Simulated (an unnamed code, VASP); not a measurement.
**One calculation of AlP, two programs**

File INCAR:

```
SYSTEM = AlP
ALGO = Normal ; EDIFF = 1E-7
ENCUT = 520 ; GGA = PE
ISIF = 2 ; ISMEAR = -1
LASPH = .TRUE. ; LCHARG = .FALSE.
LREAL = .FALSE. ; LWAVE = .FALSE.
NBANDS = 16 ; NELM = 80
PREC = Accurate ; SIGMA = 0.05
```

File KPOINTS:

```
k-points
0
G
  8 8 4
  0 0 0
```

POSCAR

```
AlP
1.0
    3.8375525929      0.0000000000      0.0000000000
   -1.9187762965      3.3234180339      0.0000000000
    0.0000000000      0.0000000000      6.2988818465
P Al
2 2
Direct
    0.6666666667      0.3333333333      0.8749310000
    0.3333333333      0.6666666667      0.3749310000
    0.6666666667      0.3333333333      0.5000690000
    0.3333333333      0.6666666667      0.0000690000
```

Contents of input.yaml:

```yaml
crystal:
  lattice:
    - [3.8375525929, 0.0, 0.0]
    - [-1.9187762965, 3.3234180339, 0.0]
    - [0.0, 0.0, 6.2988818465]
  atoms:
    - { symbol: P, position: [0.6666666667, 0.3333333333, 0.874931] }
    - { symbol: P, position: [0.3333333333, 0.6666666667, 0.374931] }
    - { symbol: Al, position: [0.6666666667, 0.3333333333, 0.500069] }
    - { symbol: Al, position: [0.3333333333, 0.6666666667, 6.9e-05] }
hamiltonian:
  xc: pbe
  pseudopotentials: { kind: paw }
kpoints:
  mp_grid: { grid: [8, 8, 4] }
scf:
  occupations: { method: fermi_dirac, width: 0.05 }
output:
  forces: true
  stress: true
  eigenvalues: true
  write_density: true
  write_potential: true
  elf: true
  volumetric_format: npy
```

Change from the starting cell: volume scaled by 0.98.

Alike in both runs: task single point; functional PBE; k mesh 8 × 8 × 4; occupations fermi-dirac, width 0.05 eV; no spin polarisation.

```csv
,VASP,unnamed code
version,VASP 6.6.1,unnamed code
potentials or method,"VASP PAW PBE potentials, release 64 (P, Al)",unnamed-code PAW
plane-wave cutoff (eV),520,420
valence electrons in the cell,16,16
```

|  | VASP | unnamed code | unnamed code less VASP |
| --- | --- | --- | --- |
| gap on the k mesh at the Fermi level (eV) | 1.92 | 1.93 | +0.003 |
| least direct gap on the mesh (eV) | 2.47 | 2.48 | +0.003 |
| pressure (GPa) | 3.4 | 3.5 | +0.11 |

A k mesh can miss the band edges.

Run times:

|  | VASP | unnamed code |
| --- | --- | --- |
| wall time | not given | 2.2 s |
| run on | 1 core | 2 threads |
| processor | AMD EPYC 9R45 (Zen 5) | Intel Xeon at 2.7 GHz |
| launch command | `mpirun -np 1 vasp_std > vasp.out` | `dft run input.yaml --threads 2 --pin off --max-ram 5120MiB --backend cpu --events-out ev --progress --plain --runs-dir out` |

Each run was timed once on a host shared with other jobs, which can slow it. A time includes anything else that the run computed. The unnamed code was a development build. These times show the scale of the cost.
